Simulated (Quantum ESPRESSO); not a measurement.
## AlAs: single point with PBEsol

The system is AlAs.

```xyz
2
Lattice="0.0000 2.8304 2.8304 2.8304 0.0000 2.8304 2.8304 2.8304 0.0000" Properties=species:S:1:pos:R:3 pbc="T T T"
As    4.2456    4.2456    4.2456
Al    0.0000    0.0000    0.0000
```

* Program: Quantum ESPRESSO 7.5
* Task: single point
* Functional: PBEsol
* Potentials or basis: PseudoDojo 0.4.1 SR PBEsol standard
* Cutoff: 1143 eV
* Density cutoff: 4572 eV
* k mesh: 10 × 10 × 10
* Occupations: fixed
* Spin: no spin polarisation

```
Band gap on the k mesh, mean-field level : 1.33 eV, indirect (least direct gap 1.95 eV)
```

Levels at points of the mesh, in eV from the valence-band top:
```csv
k point,band 6,band 7,band 8,band 9,band 10,band 11,band 12,band 13
"(0.00, 0.00, 0.00)",-11.90,0.00,0.00,0.00,1.95,4.27,4.27,4.27
"(0.00, 0.00, -0.50)",-10.48,-5.60,-0.82,-0.82,2.07,4.64,4.64,7.59
"(0.00, -0.50, -0.50)",-9.93,-5.44,-2.18,-2.18,1.33,2.23,10.27,10.27
```

Wall time 89 s on 1 thread of Arm Neoverse V2 (shared host), peak memory 0.1 GiB.

A k mesh can miss the band edges.
